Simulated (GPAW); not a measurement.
A run of GPAW 26.7.0 is set up as follows.

The input run.py:

```python
from ase import Atoms
from ase.calculators.mixing import SumCalculator
from ase.filters import FrechetCellFilter
from ase.io import write
from ase.optimize import BFGS
from dftd3.ase import DFTD3
from gpaw import GPAW, PW, setup_paths

setup_paths.insert(0, '.')

atoms = Atoms(['Sn', 'Se', 'S'],
              cell=[[3.76020271, 0.0, 0.0],
                    [-1.880101355, 3.2564310702, 0.0],
                    [0.0, 0.0, 6.36402501]],
              scaled_positions=[[0.3333333333, 0.6666666667, 0.00764606],
                                [0.0, 0.0, 0.7577104],
                                [0.6666666667, 0.3333333333, 0.23464454]],
              pbc=True)

calc = GPAW(mode=PW(600),
            xc='PBEsol',
            kpts={'size': (7, 7, 4), 'gamma': True},
            occupations={'name': 'fermi-dirac', 'width': 0.05},
            nbands=24,
            convergence={'density': 1e-05, 'forces': 0.0001},
            maxiter=150,
            txt='gpaw.txt')
atoms.calc = SumCalculator([calc, DFTD3(method='pbesol', damping='d3zero')])
opt = BFGS(FrechetCellFilter(atoms), trajectory='relax.traj', logfile='-')
done = opt.run(fmax=0.02, steps=60)
calc.write('gs.gpw')
write('result.traj', atoms)
print('Converged:', done)
print('Cell:', atoms.cell.cellpar().round(4))
print('Volume:', round(atoms.get_volume(), 4))
print(atoms.get_scaled_positions().round(5))
```

Potentials or basis: PAW data sets generated in the run's folder for this functional, pw.

Launch:

```sh
$ gpaw-setup -f PBEsol S Se Sn
$ OMP_NUM_THREADS=1 python run.py
```

(1) What does it give for the relaxed volume?

(2) What does it give for the band gap on the k mesh?

(3) Estimate the dispersion energy per atom.

(4) What does it give for the relaxed cell?

Answers

(1) 23.14 Å³/atom.

(2) 0.80 eV, indirect (least direct gap 1.17 eV).

(3) -0.180 eV.

(4) a = 3.719 Å, b = 3.719 Å, c = 5.794 Å, α = 90.00°, β = 90.00°, γ = 120.00°.

Caveat: the real-space grid changes only in steps as the cell moves; spin-orbit coupling is left out, which moves the levels of the heavy elements; an odd mesh through Γ misses points on the zone boundary, where band edges often lie.

The PBEsol+D3 cell relaxation behind this (3 atoms in its input) took 3 min on one thread of AMD EPYC 9R45 (Zen 5). The host was shared with other jobs, which can slow a run.
